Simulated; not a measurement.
Density of states of HfTe3 (P2_1/m, a = 5.857 Å, b = 3.827 Å, c = 10.064 Å, α = 90.00°, β = 97.51°, γ = 90.00°), in states per eV and primitive cell, averaged over bins of 0.3 eV. All numbers below come from DFT PBEsol, scalar-relativistic, plane waves, PAW.

Plane waves to 420 eV, a k mesh through Γ of 6×10×4 on the computed 8-atom cell and Gaussian smearing (0.10 eV); no spin polarisation.

The cell is relaxed at this level. The states (both spins) are summed by tetrahedra on a 9×15×6 mesh at the self-consistent density. Energies are bin centres; the table starts no lower than −8 eV and ends at 6 eV, or lower where the solved bands end.

It is a metal at this level.

```tsv
E − E_F (eV)	total	Te 5p	Hf 5d	Hf 6s	Te 5s
-5.90	0.38	0.32	0.04	0.01	0.01
-5.60	1.35	1.11	0.10	0.06	0.06
-5.30	4.29	3.33	0.37	0.40	0.15
-5.00	5.26	3.95	0.45	0.56	0.24
-4.70	3.84	2.89	0.36	0.31	0.24
-4.40	4.93	3.85	0.57	0.18	0.26
-4.10	5.24	4.18	0.60	0.15	0.25
-3.80	4.34	3.41	0.56	0.11	0.19
-3.50	4.84	3.80	0.66	0.11	0.20
-3.20	5.18	3.99	0.75	0.10	0.24
-2.90	6.43	4.93	1.04	0.12	0.23
-2.60	6.40	4.88	1.12	0.10	0.17
-2.30	7.54	5.57	1.49	0.11	0.22
-2.00	7.04	5.10	1.59	0.08	0.14
-1.70	8.08	5.96	1.73	0.08	0.14
-1.40	9.55	6.99	2.10	0.05	0.20
-1.10	8.43	6.09	1.91	0.04	0.22
-0.80	5.51	4.07	1.14	0.03	0.16
-0.50	4.01	2.84	0.96	0.04	0.09
-0.20	3.26	2.31	0.77	0.02	0.09
0.10	2.57	1.95	0.44	0.01	0.10
0.40	1.64	1.12	0.38	0.02	0.06
0.70	1.68	1.01	0.51	0.03	0.06
1.00	1.87	0.91	0.77	0.03	0.07
1.30	2.51	1.02	1.24	0.04	0.08
1.60	2.97	0.96	1.70	0.03	0.10
1.90	6.26	1.29	4.01	0.14	0.30
2.20	6.99	1.73	4.27	0.14	0.34
2.50	6.57	1.76	3.76	0.24	0.29
2.80	9.11	2.49	5.01	0.55	0.30
3.10	9.54	2.76	5.34	0.44	0.24
3.40	6.71	2.36	2.77	0.66	0.13
3.70	6.77	2.42	2.81	0.46	0.14
4.00	5.92	2.36	2.27	0.34	0.13
4.30	6.70	2.36	2.56	0.48	0.20
4.60	5.28	1.89	1.67	0.47	0.19
4.90	6.09	2.27	1.41	0.75	0.19
5.20	4.44	1.33	0.70	0.70	0.13
5.50	2.94	0.40	0.22	0.39	0.06
5.80	4.11	0.32	0.25	0.24	0.05
```

The columns after the total are the main Löwdin projections on the occupied valence shells of the potentials; 1 other is left out. The rest of the total lies in those, in shells that are empty in the free atom, which aren't projected, and between the atoms.

Spin-orbit coupling is left out, which matters for the bands of heavy elements. The cell holds layers, and where no dispersion correction was added their binding is poorly described.

Whether HfTe3 exists in this form wasn't checked.

Cost: 1 run of about 9.2 core-minutes, on Arm Neoverse V1 (shared hosts).